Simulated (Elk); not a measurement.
## CdS (Hawleyite) under changes of volume

One of the cells (25.304 Å³/atom); the others are scaled copies at fixed shape and fractional positions:

```
CELL_PARAMETERS angstrom
0.00000 2.93582 2.93582
2.93582 0.00000 2.93582
2.93582 2.93582 0.00000
ATOMIC_POSITIONS crystal
Cd 0.00000 0.00000 0.00000
S 0.75000 0.75000 0.75000
```

| Property | Result |
| --- | --- |
| Program | Elk 11.2.3 (patched build) |
| Functional | PBEsol |
| Potentials or basis | APW+lo converged |
| rgkmax | 10 |
| k mesh | 8 × 8 × 8 |
| Occupations | fermi-dirac, width 0.05 eV |
| Spin | no spin polarisation |

| volume (Å³/atom) | energy over the lowest point (meV/atom) | gap on the mesh (eV) |
| --- | --- | --- |
| 23.319 | ? | ? |
| 23.815 | 5.43 | 1.08 |
| 24.312 | 0.00 | 1.04 |
| 25.304 | 1.25 | 0.96 |
| 25.800 | 7.11 | 0.92 |
| 26.296 | 15.95 | 0.88 |

Question: What does the run at 23.319 Å³/atom give?

Answer: Energy over the lowest point 15.55 meV/atom; gap on the mesh 1.12 eV.

Worked out: A Birch-Murnaghan fit of order 3 (a polynomial in V^(-2/3)) to the other rows has its minimum at 24.72 Å³/atom with B0 = V·E''(V) = 61 GPa and B' = 4.5. It gives 15.53 meV/atom at 23.319 Å³/atom, against the run's 15.55. A straight line through the other rows of the gap, of slope -2.02 eV per unit of ln V (its deformation potential), extrapolates to 1.12 eV, against the run's 1.12.

Energies are extrapolated to zero smearing.

Caveats: some core charge leaks from the spheres.

Spin-orbit coupling on Cd is left out.

Cost: 6 timed runs behind this (PBEsol equation of state; inputs of 2 atoms) needed 2.4 to 2.9 min of wall time each (median 2.6 min), on 4 threads of Intel Xeon at 2.5 GHz (Skylake/Cascade Lake). Launch command: `OMP_NUM_THREADS=4 elk`. The hosts were shared with other jobs, which can slow a run.
